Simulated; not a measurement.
Runs of the program on VClO. It takes space group Pmmn (No. 59, orthorhombic). The conventional cell has a = 3.300 Å, b = 3.780 Å, c = 7.910 Å, α = 90.00°, β = 90.00°, γ = 90.00°. V (site symmetry mm2) has 4 O at 1.97 to 2.08 Å as nearest neighbours. Cl (site symmetry mm2) is surrounded by 2 V at 2.36 Å. Around O (site symmetry mm2) lie 4 V at 1.97 to 2.08 Å.

```csv
task,level,cutoff (eV),basis error allowed,gap on the mesh (eV),pressure (GPa),moment (μB),largest force (eV/Å)
band structure,r2SCAN,379,0.002 eV/atom,0.32,(a),4.00,0.12
single point,PBEsol,410,0.001 eV/atom,none,-2.8,4.00,0.29
band structure,PBEsol,379,0.002 eV/atom,-,-2.8,4.00,0.29
band structure,LDA,378,0.002 eV/atom,-,-6.7,4.00,(b)
```

Alike in all rows: potentials or basis all-electron LAPW, scalar-relativistic; spin collinear, ferromagnetic start; cell as given; k mesh 8 × 7 × 4; smearing fermi-dirac 0.05 eV.

Q: Fill in the values left out.

A: (a) 1.0; (b) 0.51.

Caveats: semilocal functionals often make such compounds metallic where correlation or magnetic order opens a gap, which also shifts bond lengths (some runs).

A k mesh can miss the band edges.

A gap of «none» marks a metal or a gap under the smearing width.

Not every run made on this cell is shown here.

Wall times with 6 atoms in the input: LDA band structure, 88 s; PBEsol band structure, 98 s; PBEsol single point, 99 s; r2SCAN band structure, 2.6 min. They ran on 4 threads of Arm Neoverse V1 or Arm Neoverse V2. The times give a sense of scale, and aren't a controlled comparison. The hosts were shared, and the program was a development build.
